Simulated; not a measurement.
A crystal relaxed with r2SCAN+rVV10 has space group I4_1/amd:1 (No. 141) and a = 6.724 Å, c = 8.587 Å.

```json
{"atom": "Au", "site": "8c", "x": "0.2500", "y": "0.5000", "z": "0.3750"}
{"atom": "Xx", "site": "8e", "x": "0.0000", "y": "0.0000", "z": "0.6906"}
```

The r2SCAN gap is direct at Γ: 1.78 eV. HSE06 gives a direct gap of 2.14 eV at Γ. With PBE the gap is 1.38 eV and direct, at Γ. Meshes: r2SCAN 6×6×6, HSE06 4×4×4, PBE 6×6×6. r2SCAN's ε∞ is 5.2 along x and y, 5.3 along z.

Problem. Which element is Xx?
A. Cl
B. Br
C. I
D. H

Solution. A. Xx is Cl: AuCl (I4_1/amd) from a database of computed structures. Around Au lie 2 Cl at 2.31 Å; around Cl lie 2 Au at 2.31 Å.

Calculated for a static, non-magnetic cell.

Spin-orbit coupling is left out, which matters wherever the heavy atoms make up the band edges.

The meshes of the hybrids are coarse, so their gaps aren't converged to the digits shown.

Time and hardware: 7 timed runs behind this (inputs of 8 atoms) needed 13 s to 3.9 min of wall time each (median 77 s), on 4 threads of Arm Neoverse V1. The hosts were shared, and the program was a development build.
